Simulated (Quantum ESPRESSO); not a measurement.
## LaMg3 under changes of volume

One of the cells (26.293 Å³/atom); the others are scaled copies at fixed shape and fractional positions:

```xyz
4
Lattice="0.0000 3.7465 3.7465 3.7465 0.0000 3.7465 3.7465 3.7465 0.0000" Properties=species:S:1:pos:R:3 pbc="T T T"
La    0.0000    0.0000    0.0000
Mg    5.6197    5.6197    5.6197
Mg    1.8733    1.8733    1.8733
Mg    3.7465    3.7465    3.7465
```

| Quantity | Value |
| --- | --- |
| Program | Quantum ESPRESSO 7.5 |
| Functional | PBE |
| Potentials or basis | SSSP 1.3 efficiency PBE |
| Cutoff | 748 eV |
| Density cutoff | 5987 eV |
| k mesh | 6 × 6 × 6 |
| Occupations | fermi-dirac, width 0.05 eV |
| Spin | no spin polarisation |

```tsv
volume (Å³/atom)	energy over the lowest point (meV/atom)	pressure (GPa)
24.716	13.58	2.8
25.242	6.08	1.8
25.768	1.65	0.9
26.293	0.00	0.1
26.819	0.88	-0.6
27.345	?	?
27.871	9.29	-1.9
```

Q: What does the run at 27.345 Å³/atom give?

A: Energy over the lowest point 4.04 meV/atom; pressure -1.3 GPa.

Worked out: A Birch-Murnaghan fit of order 3 (a polynomial in V^(-2/3)) to the other rows has its minimum at 26.37 Å³/atom with B0 = V·E''(V) = 38 GPa and B' = 3.9. It gives 4.04 meV/atom at 27.345 Å³/atom, against the run's 4.04, and -dE/dV = -1.3 GPa, against -1.3.

Energies are extrapolated to zero smearing.

Cost: 7 timed runs behind this (PBE single point; inputs of 4 atoms) took 99 s to 3.2 min of wall time each (median 2.5 min), on one thread of AMD EPYC 7R43 (Zen 3). Launch command: `OMP_NUM_THREADS=1 pw.x -in pw.in > pw.out`. The hosts were shared with other jobs, which can slow a run.
